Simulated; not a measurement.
Runs of the program on TaC. Symmetry: Fm-3m, No. 225, cubic system. The conventional cell has a = 4.446 Å, b = 4.446 Å, c = 4.446 Å, α = 90.00°, β = 90.00°, γ = 90.00°. Ta (site symmetry m-3m) is surrounded by 6 C at 2.22 Å. C (site symmetry m-3m) has 6 Ta at 2.22 Å as nearest neighbours.

```csv
task,level,spin,cell,k mesh,points for each segment of the path,gap on the mesh (eV),pressure (GPa),relaxed volume (Å³/atom)
relaxation of cell and atoms,LDA,off,relaxed,10 × 10 × 10,-,-,0.0,10.75
band structure,PBEsol,"SOC, no magnetisation",as given,7 × 7 × 7,14,none,-1.9,-
band structure,LDA,off,as given,10 × 10 × 10,14,none,-7.6,-
band structure,LDA,"SOC, no magnetisation",as given,7 × 7 × 7,14,none,(a),-
band structure,PBE,off,as given,10 × 10 × 10,14,none,(b),-
relaxation of cell and atoms,RPBE,off,relaxed,10 × 10 × 10,-,-,0.0,11.35
band structure,RPBE,off,as given,10 × 10 × 10,14,none,(c),-
relaxation of cell and atoms,PBE,off,relaxed,10 × 10 × 10,-,-,0.0,11.20
```

Alike in all rows: potentials or basis built-in PAW; cutoff (eV) 420; smearing fermi-dirac 0.05 eV.

Problem. Estimate the missing entries.

Solution. (a) -7.9; (b) 6.6; (c) 10.9.

Caveats: the PAW data sets come from PBE, with cores solved anew for the run's functional, which leaves a small shift of forces and pressure (some runs); the plane-wave basis is chosen anew once the cell has moved, so the energies of steps on either side of that aren't comparable (some runs); spin-orbit coupling is left out, which moves the levels of the heavy elements (some runs).

A k mesh can miss the band edges, and rows without SOC leave out spin-orbit coupling on Ta.

A gap of «none» marks a metal or a gap under the smearing width.

Timing: 8 timed runs behind this (inputs of 2 atoms) needed 1.3 to 8.2 s of wall time each (median 3.4 s), on 2 threads of Arm Neoverse V1. Of these: PBE band structure, 1.3 s; RPBE band structure, 1.4 s; PBE cell relaxation, 2.9 s; LDA cell relaxation, 4 s; LDA band structure with spin-orbit coupling, 5.5 s; PBEsol band structure with spin-orbit coupling, 8.2 s. The times give a sense of scale, and aren't a controlled comparison. The hosts were shared, so the times are rough. The program was a development build.
